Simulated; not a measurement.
Method: DFT PBE, scalar-relativistic, plane waves, PAW. Settings: cutoff 420 eV, Γ-centred meshes spaced at most about 0.3 Å⁻¹, and about 0.25 Å⁻¹ or finer for metals (2π included), Gaussian smearing. Spin is collinear.

These are static total energies at zero pressure.

Question: Order these relaxed structures of GaFe3 by energy, lowest first, with the energy over the lowest of them.
A.
(parallel moments up to 2.4 μB)
```xyz
4
Lattice="4.8786 0.0000 0.0000 -2.4393 4.2250 0.0000 0.0000 0.0000 2.4860" Properties=species:S:1:pos:R:3 pbc="T T T"
Ga    0.0000    0.0000    1.2430
Fe    2.4393    0.0000    0.0000
Fe   -1.2196    2.1125    0.0000
Fe    1.2196    2.1125    0.0000
```

B.
(parallel moments up to 2.1 μB)
```xyz
4
Lattice="0.0000 2.8792 2.8792 2.8792 0.0000 2.8792 2.8792 2.8792 0.0000" Properties=species:S:1:pos:R:3 pbc="T T T"
Ga    0.0000    0.0000    0.0000
Fe    2.8792    2.8792    2.8792
Fe    4.3187    4.3187    4.3187
Fe    1.4396    1.4396    1.4396
```

Answer: B (0 meV/atom), A (227 meV/atom). Forms: B BiF3 (D0_3) type, Fm-3m; A P6/mmm. Counting all near atoms (those within 1.25 times the shortest distance at each site; a plus sign parts nearer from farther groups): B has Ga 8+6, Fe 8+6; A has Ga 2+12, Fe 6+4. Origin: A, invented; B, reached from a Materials Project cell. The lowest form computed isn't among them: it has the Cu3Au (L1_2) type, space group Pm-3m (No. 221), 12.2 Å³/atom, is reached from a cell as deposited in COD and lies 39 meV/atom below the best shown.

Another magnetic order may lie lower. Cells relaxed within their symmetry can be saddle points. Some structure types and database cells were kept out of the candidates from the start, so a known form may be missing.
